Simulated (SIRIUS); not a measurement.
InP under changes of volume

One of the cells (26.242 Å³/atom); the others are scaled copies at fixed shape and fractional positions:

```
CELL_PARAMETERS angstrom
4.19571 0.00000 0.00000
-2.09786 3.63360 0.00000
0.00000 0.00000 6.88529
ATOMIC_POSITIONS crystal
In 0.33333 0.66667 0.00020
In 0.66667 0.33333 0.50020
P 0.33333 0.66667 0.37480
P 0.66667 0.33333 0.87480
```

Measurements of this composition are mostly on another form, of space group No. 216.

| Item | Value |
| --- | --- |
| Program | SIRIUS 7.12.0 |
| Functional | PBEsol |
| Potentials or basis | all-electron FP-LAPW |
| Cutoff | 172 eV |
| Basis | apw+lo standard |
| k mesh | 7 × 7 × 4 |
| Occupations | fermi-dirac, width 0.05 eV |
| Spin | no spin polarisation |

| volume (Å³/atom) | energy over the lowest point (meV/atom) | gap on the mesh (eV) |
| --- | --- | --- |
| 24.184 | ? | ? |
| 24.699 | 3.50 | 0.78 |
| 25.213 | 0.00 | 0.67 |
| 26.242 | 5.86 | 0.44 |
| 26.757 | 14.21 | 0.34 |
| 27.272 | 25.99 | 0.23 |

**Question.** What does the run at 24.184 Å³/atom give?

**Answer.** Energy over the lowest point 12.28 meV/atom; gap on the mesh 0.90 eV.

Worked out: A Birch-Murnaghan fit of order 3 (a polynomial in V^(-2/3)) to the other rows has its minimum at 25.36 Å³/atom with B0 = V·E''(V) = 65 GPa and B' = 4.0 at fixed shape and positions, which overstates the stiffness. It gives 11.82 meV/atom at 24.184 Å³/atom, against the run's 12.28. A straight line through the other rows of the gap, of slope -5.56 eV per unit of ln V (its deformation potential), extrapolates to 0.90 eV, against the run's 0.90.

Energies are extrapolated to zero smearing.

Caveats: spin-orbit coupling is left out, which moves the levels of the heavy elements; an odd mesh through Γ misses points on the zone boundary, where band edges often lie (some runs).

Run times: 6 timed runs behind this (PBEsol equation of state; inputs of 4 atoms) took 2.5 to 2.8 min of wall time each (median 2.7 min), on one thread of Arm Neoverse V1. The hosts were shared with other jobs, which can slow a run.
